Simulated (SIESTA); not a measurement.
Runs of SIESTA 5.4.2 on TiH2. Symmetry: I4/mmm, No. 139, tetragonal system. Conventional cell: a = 3.193 Å, b = 3.193 Å, c = 4.267 Å, α = 90.00°, β = 90.00°, γ = 90.00°. Ti (site symmetry 4/mmm) has 8 H at 1.92 Å as nearest neighbours. Around H (site symmetry -4m2) lie 4 Ti at 1.92 Å and 2 H at 2.13 Å. 

| task | level | potentials or basis | spin | cell | k mesh | displacement | diagonaliser | mixed quantity | broadening (eV) | window to (eV) | grid cutoff | energy shift | other keys | gap on the mesh (eV) | pressure (GPa) | largest force (eV/Å) |
| --- | --- | --- | --- | --- | --- | --- | --- | --- | --- | --- | --- | --- | --- | --- | --- | --- |
| band structure | PW91 | unnamed code (PBE files), SZP (energy shift 0.002 Ry) | off | volume scaled by 1.15 | 12 × 12 × 12 | - | MRRR | Hamiltonian | - | - | 800 Ry | 0.002 Ry | diag = MRRR; mix = Hamiltonian | none | -15.7 | - |
| single point | vdW-DF | PseudoDojo 0.4 standard (PBE files), SZP (energy shift 0.002 Ry) | off | atoms moved at random, drawn with an rms of 0.1 Å | 12 × 12 × 12 | - | - | - | - | - | 800 Ry | 0.002 Ry | - | none | 4.4 | 0.55 |
| optical spectrum | LDA-PZ | PseudoDojo 0.4 standard (LDA files), DZP (energy shift 0.002 Ry) | off | cell strained at random at fixed volume | 12 × 12 × 12 | - | - | - | 0.3 eV | 40 eV | 800 Ry | 0.002 Ry | - | none | -9.2 | 0.10 |
| optical spectrum | PW86PBE | PseudoDojo 0.4 standard (PBE files), DZP (energy shift 0.01 Ry) | off | volume scaled by 0.96 | 12 × 12 × 12 | - | - | - | 0.3 eV | 40 eV | 800 Ry | 0.01 Ry | - | none | (a) | - |
| relaxation of the atoms | WC | PseudoDojo 0.5 standard (PBE files), TZP (energy shift 0.005 Ry) | off | atoms relaxed | 12 × 12 × 12 | - | - | - | - | - | 800 Ry | 0.005 Ry | - | none | -6.4 | - |
| relaxation of cell and atoms | PW86PBE | SG15 1.2 NC or PseudoDojo by element (PBE files), DZP (energy shift 0.01 Ry) | non-collinear, ferromagnetic start | relaxed | 9 × 9 × 9 | - | - | - | - | - | 800 Ry | 0.01 Ry | - | none | 0.0 | - |

Alike in all rows: smearing fermi-dirac 0.05 eV.

Task: Fill in the values left out.

Result: (a) 5.9.

Caveats: the basis of atomic orbitals isn't converged, which shifts pressures, moduli and gaps; the potentials were made for another functional, which shifts forces and pressure (some runs); semicore shells carry a single zeta, which can move pressures by several GPa and volumes by a few percent (some runs); the basis holds too few empty states to meet the f-sum rule, so the spectrum is short of weight at high energy (some runs); spectra need much finer meshes, so this one isn't converged (some runs); independent-particle spectra lack excitons (some runs); the intraband (Drude) part of a metal's response may be missing (some runs).

A gap of «none» marks a metal or a gap under the smearing width.

Runs at the PBE level aren't shown here.

Time and hardware: 6 timed runs behind this (inputs of 3 atoms) took 54 s to 6.6 min of wall time each (median 77 s), on one thread of Arm Neoverse V1. Among them: PW91 band structure, 62 s; WC relaxation, 77 s; vdW-DF single point, 78 s; PW86PBE cell relaxation, 6.6 min. Launch command of the longest: `siesta TiH2.fdf > TiH2.out 2>&1`. Each time covers all that its run computed. The hosts were shared with other jobs.
